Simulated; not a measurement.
This session for a check of PAW against all-electron LAPW of GaAs, space group Imm2 with the DFT code, driven from Python holds a mistake.

Notebook, run cell by cell (the value of a cell's last expression is shown):

**Cell 1**
```python
import dft as az
import numpy as np
```

**Cell 2**
```python
def count_gap(report):
    # lowest empty less highest filled band, counting bands; zero where they overlap
    return max(report.get('gap_by_band_count_ev') or 0.0, 0.0)
```

**Cell 3**
```python
xtal = (
    az.Lattice.from_parameters(4.9561, 5.26341, 2.96967, alpha=90, beta=90, gamma=90)
    .space_group(44, hermann_mauguin='Imm2')
    .atom('Ga', (0.0, 0.5, 0.10206))
    .atom('As', (0.0, 0.0, 0.95242))
    .primitive()
)
```

**Cell 4**
```python
[site.symbol for site in xtal.resolved().sites]
```
Output:
```text
['Ga', 'As']
```

**Cell 5**
```python
base = (
    xtal.calculation()
    .functional('pbesol')
    .kpoints(mesh=(8, 8, 8))
    .occupations('fixed')
    .scf(tolerance=1e-09)
    .stress()
    .forces()
    .band_table()
)
variants = {
    'PAW': base.pseudopotentials('paw'),
    'LAPW': base.pseudopotentials('all_electron', lapw=True),
}
# totals differ by the cores that each treatment holds, so compare what does not depend on them
rows = []
for label, variant in variants.items():
    data = variant.run().report
    levels = np.array(data['eigenvalues_ev'][0]) - data['fermi_energy_ev']
    print(label, 'levels at the first k-point near E_F:', np.round(levels[np.abs(levels) < 5], 3))
    rows.append((label, data['n_electrons'], np.trace(data['stress_gpa']) / 3, count_gap(data)))
for row in rows:
    print('; '.join(f'{name} = {round(v, 4) if isinstance(v, float) else v}' for name, v in zip(['treatment', 'electrons in bands', 'P GPa', 'gap by band count eV'], row)))
```
Output:
```text
DeckWarning: basis.ecutwfc = 420 eV, auto-derived from the records' recommended cutoffs: set by Ga (normal level)
DeckWarning: output.stress: scf.convergence.dr2_threshold = 1e-9 eV is looser than the 2e-10 eV advised for a printed stress (1e-10 eV for each atom of the cell: 2). What an SCF threshold leaves in a stress goes as its square root, and in the free energy as the threshold itself, and one threshold admits the most on a [...]
RunWarning: iter 1: σ=0 fill of 14 bands saw a band overlap (occupied 12.4862 eV > unoccupied 8.0855 eV) — on an unconverged iterate often a transient of an unconverged empty band; one that stands at the close is told there (band_overlap_at_count); if the run fails to converge, the spectrum is likely genuinely [...]
RunWarning: the bands overlap at the fill by count (14 filled at each k-point of a channel): the highest filled level, 12.494192 eV at k-index 70, stands 4.4336 eV over the lowest empty one, 8.060620 eV at k-index 74, so that a fill of the lowest levels lies lower and no gap is reported. A metal, or a carrier in a [...]
PAW levels at the first k-point near E_F: [-4.287 -3.915  1.908  2.343]
LAPW levels at the first k-point near E_F: [-4.288 -3.917  1.906  2.343]
treatment = PAW; electrons in bands = 28.0; P GPa = 0.5615; gap by band count eV = 0.0
treatment = LAPW; electrons in bands = 44.0; P GPa = 0.5838; gap by band count eV = 0.0
```

No error stopped it. What is wrong with the input all the same?

The fault: fixed occupations, though the bands overlap at this level of theory. Mended:

```diff
--- before
+++ after
@@
     .kpoints(mesh=(8, 8, 8))
-    .occupations('fixed')
+    .occupations('fermi_dirac', width=0.1)
     .scf(tolerance=1e-09)
```

Run as a notebook:

(earlier cells as before)

In [5]:
```python
base = (
    xtal.calculation()
    .functional('pbesol')
    .kpoints(mesh=(8, 8, 8))
    .occupations('fermi_dirac', width=0.1)
    .scf(tolerance=1e-09)
    .stress()
    .forces()
    .band_table()
)
variants = {
    'PAW': base.pseudopotentials('paw'),
    'LAPW': base.pseudopotentials('all_electron', lapw=True),
}
# totals differ by the cores that each treatment holds, so compare what does not depend on them
rows = []
for label, variant in variants.items():
    data = variant.run().report
    levels = np.array(data['eigenvalues_ev'][0]) - data['fermi_energy_ev']
    print(label, 'levels at the first k-point near E_F:', np.round(levels[np.abs(levels) < 5], 3))
    rows.append((label, data['n_electrons'], np.trace(data['stress_gpa']) / 3, count_gap(data)))
for row in rows:
    print('; '.join(f'{name} = {round(v, 4) if isinstance(v, float) else v}' for name, v in zip(['treatment', 'electrons in bands', 'P GPa', 'gap by band count eV'], row)))
```
```text
DeckWarning: basis.ecutwfc = 420 eV, auto-derived from the records' recommended cutoffs: set by Ga (normal level)
DeckWarning: output.stress: scf.convergence.dr2_threshold = 1e-9 eV is looser than the 2e-10 eV advised for a printed stress (1e-10 eV for each atom of the cell: 2). What an SCF threshold leaves in a stress goes as its square root, and in the free energy as [...]
PAW levels at the first k-point near E_F: [-3.039 -2.277 -1.923  3.938  4.296]
LAPW levels at the first k-point near E_F: [-3.037 -2.277 -1.924  3.937  4.296]
treatment = PAW; electrons in bands = 28.0; P GPa = -3.8986; gap by band count eV = 0.0
treatment = LAPW; electrons in bands = 44.0; P GPa = -3.8779; gap by band count eV = 0.0
```

Reading the output:
- The computed bands are complete only to about 4.3 eV above the Fermi level.
- For a metal this k-point mesh is coarse: on a finer one energies can move by several to tens of meV an atom and pressures by half a GPa or more, differences at one mesh by less.
- A gap by band count of zero or less means overlapping bands, a metal.
- The structure comes from a database of computed cells and needn't be a stable or known phase.
- Gaps and levels are Kohn-Sham values on a finite set of k-points, without spin-orbit coupling.
- Warnings are shown shortened and without file and line.
- Pressure is positive in compression; the treatments may keep other shells as core, so totals and counts of electrons can differ.
- It ran for 80 s on 1 thread of Arm Neoverse V1, on a shared host, peak memory 0.61 GiB.
